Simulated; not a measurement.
TiTeSe:

```
Te Se Ti
1.0
     3.68513    0.00000    0.00000
    -1.84256    3.19141    0.00000
     0.00000    0.00000    6.63475
Te Se Ti
1 1 1
Direct
  0.66667 0.33333 0.25167
  0.33333 0.66667 0.76962
  0.00000 0.00000 0.97872
```

The cell comes from a database or a generator and needn't be the stable form of this composition.

* Program: an electronic-structure code
* Task: relaxation of cell and atoms
* Functional: PBEsol
* Potentials or basis: built-in PAW
* Cutoff: 420 eV (not typed: the program's choice for these potentials)
* k mesh: 8 × 8 × 4
* Occupations: fermi-dirac, width 0.05 eV
* Spin: no spin polarisation

At the start: volume 26.01 Å³/atom.

Q: How do energy, volume and symmetry change on relaxing?

A: It ends after 7 steps and the volume is 23.36 Å³/atom (-10.2 %); space group P3m1 (No. 156, to 0.05 Å).

The path:
```
step  energy change (eV)  largest force (eV/Å)  volume (Å³)
   1              0.0000                0.1029        78.03
   2             -0.0495                0.1877        68.92
   3             -0.0603                0.1949        71.25
   4             -0.0644                0.0174        70.52
   5             -0.0649                0.0141        70.09
   6             -0.0649                0.0022        70.08
   7             -0.0639                0.0020        70.08
```

Final structure:
```yaml
crystal:
  lattice:
    - [3.57299, 0.00000, 0.00000]
    - [-1.78649, 3.09430, 0.00000]
    - [0.00000, 0.00000, 6.33903]
  atoms:
    - { symbol: Te, position: [0.66667, 0.33333, 0.26963] }
    - { symbol: Se, position: [0.33333, 0.66667, 0.75173] }
    - { symbol: Ti, position: [0.00000, 0.00000, 0.97864] }
```

Caveat: the plane-wave basis is chosen anew once the cell has moved, so the energies of steps on either side of that aren't comparable; this functional lacks dispersion, which binds the layers, so the pressure and a relaxed spacing across them are unreliable; the PAW data sets come from PBE, with cores solved anew for the run's functional, which leaves a small shift of forces and pressure.

Timing: the PBEsol cell relaxation behind this (3 atoms in its input) took 1.9 min of wall time on 2 threads of Intel Xeon at 2.5 GHz (Skylake/Cascade Lake), with a peak memory of 0.43 GiB. Launch command: `dft run input.yaml --threads 2 --pin off --max-ram 5632MiB --backend cpu --events-out ev --progress --plain --runs-dir out`. The host was shared, so the time is rough. The program was a development build.
